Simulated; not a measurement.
**Ti₃B₄: competing structures**

All numbers below come from an electronic-structure code, DFT PBE, scalar-relativistic, plane waves, PAW. Settings: cutoff 420 eV, Γ-centred meshes spaced at most about 0.3 Å⁻¹, and about 0.25 Å⁻¹ or finer for metals (2π included), Gaussian smearing. No spin polarisation.

Energies over the elements count from the elements' standard structures at the same level, with no fitted energy shifts.

All energies are static (0 K, no zero-point motion). Only the structures computed here compete, so a lower one can exist.

Invented guesses and database cells were relaxed alike, and ends that match in structure were merged. ΔE counts from the first row. Coordination counts B atoms around Ti (those within 1.25 times the shortest such distance or 1.15 times the sum of covalent radii; a plus sign parts nearer from farther groups; a slash parts the counts of unlike sites). The ends were matched against large subsets of the Crystallography Open Database and the Materials Project, so a missing match doesn't prove that a structure is unreported.

| # | reached from | type and space group | atoms | Å³/atom | coordination | ΔE (meV/atom) | gap on mesh (eV) | in databases |
| --- | --- | --- | --- | --- | --- | --- | --- | --- |
| 1 | a Materials Project cell | Immm (No. 71) | 7 | 9.7 | Ti 7/12 | 0 | 0.00 | Materials Project |
| 2 | a relaxed cell, shaken at random and relaxed again | Cm (No. 8) | 7 | 11.3 | Ti 2+5/7 | 788 | 0.00 | no match |
| 3 | W3N4 type (Pm-3m) | Pm-3m (No. 221) | 7 | 13.0 | Ti 6 | 1383 | 0.00 | no match |

The lowest: Space group Immm (No. 71), orthorhombic, a = 3.039 Å, b = 3.261 Å, c = 13.747 Å. Around Ti on a site of symmetry mm2 lie 6 B at 2.33–2.35 Å, 1 B at 2.52 Å and 6 Ti at 2.85–2.96 Å; Ti on a site of symmetry mmm has 12 B at 2.40–2.44 Å; around B on its first site lie 2 B at 1.78 Å and 7 Ti at 2.35–2.52 Å; B on its second site has 3 B at 1.77–1.78 Å and 6 Ti at 2.33–2.40 Å. Its energy over the elements is −0.94 eV/atom. A negative formation energy is needed for stability but isn't enough: competing phases decide. Materials Project cells can be hypothetical, and an observed structure of this formula, if there is one, may be missing.

```
CELL_PARAMETERS angstrom
-1.51966 1.63056 6.87350
1.51966 -1.63056 6.87350
1.51966 1.63056 -6.87350
ATOMIC_POSITIONS crystal
Ti 0.18518 0.68517 0.50000
Ti 0.81483 0.31483 0.50000
Ti 0.00000 0.00000 0.00000
B 0.36832 0.86832 0.50000
B 0.63168 0.13168 0.50000
B 0.43565 0.43565 0.00000
B 0.56435 0.56435 0.00000
```

The second: Space group Cm (No. 8), monoclinic, a = 5.706 Å, b = 6.652 Å, c = 4.194 Å, β = 94.5°. Ti on a site of symmetry m is surrounded by 2 B at 2.11–2.14 Å, 4 B at 2.39–2.44 Å, 1 B at 2.58 Å and 6 Ti at 2.91–3.04 Å; Ti on a site of symmetry 1 is surrounded by 5 B at 2.13–2.39 Å, 1 B at 2.58 Å, 1 B at 2.72 Å, 5 Ti at 2.86–3.04 Å and 1 B at 2.88 Å; B on a site of symmetry m has 6 Ti at 2.11–2.25 Å; B on a site of symmetry 1 has 1 B at 1.64 Å, 1 B at 1.97 Å and 5 Ti at 2.39–2.72 Å; 1 more site not described. Counting B atoms around Ti, the first has Ti 7/12 and the second has Ti 2+5/7. The first holds B–B chains (shortest 1.77 Å); the second holds B–B units of three or more atoms (shortest 1.64 Å). Shaken at random and relaxed again, row 3 falls into row 2, 0.60 eV/atom lower, so it is a saddle point or a shallow minimum. Cells without such a test can be saddle points. Some structure types and database cells were kept out of the candidates from the start, so a known form may be missing.
